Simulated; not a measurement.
A calculation with the unnamed code. Plane-wave DFT: an element X is put into a periodic supercell of the crystal below and the atoms relax. X is one of the candidates, and is told by the neutral defect's formation energy over the elements (uncorrected), its moments where the run had spin, and its relaxed neighbours, eight at most.

```
cell
1.0
     0.0000    3.6159    3.6159
     3.6159    0.0000    3.6159
     3.6159    3.6159    0.0000
Yb Cd Cu
1 1 4
Direct
  0.2500 0.2500 0.2500
  0.0000 0.0000 0.0000
  0.6256 0.1232 0.6256
  0.6256 0.6256 0.1232
  0.6256 0.6256 0.6256
  0.1232 0.6256 0.6256
```

host atoms in supercell: 24
functional: PBE
wave cutoff: 420 eV
k mesh: 3, 3, 3
k shift: 0, 0, 0 mesh steps
gaussian smearing: 0.05 eV
start displacement: 0.05 angstrom
electrons started on: no chosen atoms
candidate elements: Li, C, Ca, Br, Sr, Ba
found formation energy: 0.321 eV
found largest move from host sites: 0.081 angstrom

| supercell vector | supercell times a (host cell vectors) | supercell times b (host cell vectors) | supercell times c (host cell vectors) |
| --- | --- | --- | --- |
| A | 1 | -1 | 1 |
| B | 1 | 1 | -1 |
| C | -1 | 1 | 1 |

```
change element  change kind  change place a (host cell vectors)  change place b (host cell vectors)  change place c (host cell vectors)
             X        on Cd                                   1                                   0                                   0
```

| found neighbour element | found neighbour distance (angstrom) |
| --- | --- |
| Cu | 3.011 |
| Cu | 3.011 |
| Cu | 3.011 |
| Cu | 3.011 |
| Cu | 3.011 |
| Cu | 3.011 |
| Cu | 3.011 |
| Cu | 3.011 |

Which element is X?

Ca.

Caveats: 4f shell without a U, which puts 4f levels too near the Fermi level; one random start near the defect, so other minima are possible; the supercell is small.

Wall times: PBE single point (24 atoms), 6 s; PBE cell relaxation (6 atoms), 8 s; PBE relaxation (24 atoms), 72 s. They ran on 8 threads of Intel Xeon 6975P-C (Granite Rapids). Launch command: `dft run input.yaml --threads 8 --pin off --max-ram 14336MiB --backend cpu --events-out ev --progress --plain --runs-dir out`. This isn't a like-for-like benchmark. The machines were shared, and the program was a development build.
